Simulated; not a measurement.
**Debugging a calculation of P**

The input below was meant for crystalline P, with PBE, plane waves and PAW.

```yaml
crystal:
  lattice:
    - [2.4246941115, 0.0, 0.0]
    - [0.0, 2.4385351442, 0.0]
    - [-0.0203144631, 0.0, 4.8524328982]
  atoms:
    - { symbol: P, position: [0.99999997, 0.0, 0.25057464] }
    - { symbol: P, position: [3.0e-08, 0.0, 0.74942536] }
basis:
  ecutwfc: 420
kpoints:
  mp_grid: { grid: [18, 18, 10] }
hamiltonian:
  xc: pbe96
scf:
  occupations: { method: gaussian, width: 0.1 }
output:
  forces: true
  stress: true
  eigenvalues: true
```

Command:

```bash
dft run input.yaml --threads 2 --pin off --max-ram 2560MiB --backend cpu --events-out ev --progress --plain --runs-dir out
```

The program printed:

```text
Error: YAML parse error: error: line 14 column 7: hamiltonian.xc: unknown variant `pbe96`, expected one of `lda`, `lda-pw`, `pw92`, `pbe`, `pbesol`, `rpbe`, `revpbe`, `blyp`, `pbe0`, `revpbe0`, `b3lyp`, `b3lyp5`, `hse06`, `wpbeh`, `hiss`, `lc_wpbe`, `cam_b3lyp`, `hf`, `r2scan`, `r2scanh`, `r2scan0`, `r2scan50`
  --> <input>:14:7
   |
12 |   mp_grid: { grid: [18, 18, 10] }
13 | hamiltonian:
14 |   xc: pbe96
   |       ^ hamiltonian.xc: unknown variant `pbe96`, expected one of `lda`, `lda-pw`, `pw92`, `pbe`, `pbesol`, `rpbe`, `revpbe`, `blyp`, `pbe0`, `revpbe0`, `b3lyp`, `b3lyp5`, `hse06`, `wpbeh`, `hiss`, `lc_wpbe`, `cam_b3lyp`, `hf`, `r2scan`, `r2scanh`, `r2scan0`, `r2scan50`
15 | scf:
16 |   occupations: { method: gaussian, width: 0.1 }
   |
```

**Question.** What is wrong, and how is it cured?

**Answer.** The fault is a functional's name that the program doesn't know. The name isn't in the program's list. The cure is a listed name.

The change to the input:

```diff
 hamiltonian:
-  xc: pbe96
+  xc: pbe
```

The mended run converges, with no gap, a largest force of 0.005 eV/Å.

Time of the mended run: 18 s on 2 threads of Arm Neoverse N1, with other jobs on the host, peak memory 0.49 GiB.

This simple cubic form isn't the element's structure at ambient conditions.